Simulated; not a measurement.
A single-point calculation of SiO2 (P3_121) from a database of computed structures with the program, at the level PBE. The cell was relaxed with r2SCAN and then strained (epitaxial -3.0 % in the xy plane, free normal strain +0.80 %), with the atoms relaxed again with r2SCAN; k points keep the names of the unstrained zone.

Input file:
```yaml
crystal:
  lattice:
    - [4.771958658, 0.0, 0.0]
    - [-2.385979329, 4.1326374236, 0.0]
    - [0.0, 0.0, 5.4585257577]
  atoms:
    - { symbol: Si, position: [0.5387669045, 0.5387669045, 0.0] }
    - { symbol: Si, position: [0.0, 0.4612330955, 0.6666666667] }
    - { symbol: Si, position: [0.4612330955, 0.0, 0.3333333333] }
    - { symbol: O, position: [0.2832218426, 0.4078653618, 0.7758452094] }
    - { symbol: O, position: [0.5921346382, 0.8753564808, 0.1091785428] }
    - { symbol: O, position: [0.1246435192, 0.7167781574, 0.4425118761] }
    - { symbol: O, position: [0.4078653618, 0.2832218426, 0.2241547906] }
    - { symbol: O, position: [0.7167781574, 0.1246435192, 0.5574881239] }
    - { symbol: O, position: [0.8753564808, 0.5921346382, 0.8908214572] }
kpoints:
  mp_grid: { grid: [6, 6, 6] }
  band_path:
    path:
      - [0.0, 0.0, 0.0]
      - [0.5, 0.0, 0.0]
      - [0.3333333333, 0.3333333333, 0.0]
      - [0.0, 0.0, 0.5]
      - [0.5, 0.0, 0.5]
      - [0.3333333333, 0.3333333333, 0.5]
      - [0.0, 0.0, 0.05]
    npoints: 1
hamiltonian:
  xc: pbe
scf:
  occupations: { method: fermi_dirac, width: 0.02 }
  n_extra_bands: 6
output:
  forces: true
  stress: true
  eigenvalues: true
```

Run as `dft run input.yaml --threads 2 --pin off --max-ram 20275MiB --backend cpu --events-out ev --progress --plain --runs-dir out`. Wall time 4.5 s on 2 threads of AMD EPYC 7R13 Processor (Zen 3), on a shared host, load about 2.1 per core; peak host memory 0.39 GiB.

What the program printed (shortened):
```
Pseudopotential: Si, paw, valence charge 4, recommended cutoff 420 eV (normal)
Pseudopotential: O, paw, valence charge 6, recommended cutoff 420 eV (normal)
Functional definition: PBE
Crystal: 9 atoms, lattice volume = 107.646 Å³
Basis set: ecut = 420 eV, 2065 PW (Γ)
Bands: 30, of which v1, the nominal top of the filled ones, is band 24 counted from 1 (23 counted from 0)
Symmetry: 6 space group operations
Space group: P3121 (ITA 152)
k-points: 34 of 216 (time reversal used)
SCF iter   1: HF=-5322.005380 eV  Δρ=1.17e-3  dr2=5.35e-4
SCF iter   2: HF=-5322.008842 eV  Δρ=6.16e-4  dr2=1.30e-4
SCF iter   3: HF=-5322.009396 eV  Δρ=2.53e-4  dr2=3.26e-5
SCF iter   4: HF=-5322.009493 eV  Δρ=6.14e-5  dr2=2.68e-6
SCF iter   5: HF=-5322.009499 eV  Δρ=2.53e-5  dr2=5.33e-7
SCF iter   6: HF=-5322.009500 eV  Δρ=3.21e-6  dr2=7.39e-9
SCF 1 converged in 6 iterations: F = -5322.009500 eV  dr2 = 7.39e-9
Free energy (F): -5322.009500 eV
Fermi energy:    6.086443 eV
--- Per-component energies (eV) ---
  E_band       = -179.978427
  E_kinetic    = 1211.256318
  E_local      = -2817.557827
  E_nonlocal   = 361.586655
  E_hartree    = 1003.995489
  E_xc         = -614.189342
  E_vxc        = -713.118826
  E_paw        = -2494.080707
  E_vpaw       = -230.152413
  E_ewald      = -1973.035678
--- Forces (eV/Å), atoms counted from 1 ---
  atom   1  Si    -0.01703    -0.02950      0.00000
  atom   2  Si    -0.01703      0.02950      0.00000
  atom   3  Si      0.03406      0.00000      0.00000
  atom   4  O       0.13857    -0.22016    -0.15112
  atom   5  O       0.12138      0.23009    -0.15112
  atom   6  O     -0.25995    -0.00992    -0.15112
  atom   7  O     -0.25995      0.00992      0.15112
  atom   8  O       0.12138    -0.23009      0.15112
  atom   9  O       0.13857      0.22016      0.15112
--- Stress (GPa, compression-positive) ---
        8.890166       0.000000       0.000000
        0.000000       8.890166       0.000000
        0.000000       0.000000       6.172048
  P = ⅓ Tr σ = 7.9841 GPa (79.841 kbar)
```

Levels at the listed points, from bands.tsv (eV from the Fermi energy, bands near the gap, counted from 0):
```tsv
# k_distance	band_19	band_20	band_21	band_22	band_23	band_24	band_25	band_26	band_27
# fermi_ev = 6.086443
# [0, 0, 0] at k_distance = 0.000000
# [0.5, 0, 0] at k_distance = 0.760191
# [0.3333333333, 0.3333333333, 0] at k_distance = 1.199087
# [0, 0, 0.5] at k_distance = 2.248737
# [0.5, 0, 0.5] at k_distance = 3.008928
# [0.3333333333, 0.3333333333, 0.5] at k_distance = 3.447824
# [0, 0, 0.05] at k_distance = 4.467053
# levels_relative_to = fermi_ev
0.000	-4.130	-4.130	-3.911	-3.303	-3.303	3.032	6.267	6.267	7.079
0.760	-4.144	-3.978	-3.751	-3.384	-3.114	5.393	6.131	6.565	6.711
1.199	-4.120	-4.120	-3.504	-3.504	-3.081	5.952	5.952	6.501	7.514
2.249	-4.472	-4.270	-3.393	-3.393	-3.138	5.035	5.035	6.110	6.554
3.009	-4.163	-3.985	-3.939	-3.631	-3.188	5.993	6.375	6.704	7.045
3.448	-4.005	-4.005	-3.796	-3.589	-3.589	6.085	6.768	6.768	7.125
4.467	-4.179	-4.100	-3.904	-3.316	-3.277	3.059	6.180	6.348	7.011
```
In order the rows are Γ, M, K, A, L, H, Γ–A (0.10).

PBE gives an indirect gap of 6.11 eV, from K to Γ; the least direct gap is 6.33 eV at Γ. The gap is the least over the mesh and the extra points. With the atoms held, the mean pressure is +7.98 GPa (compression positive). The largest force is 0.30 eV/Å.

Calculated for a static, non-magnetic cell.
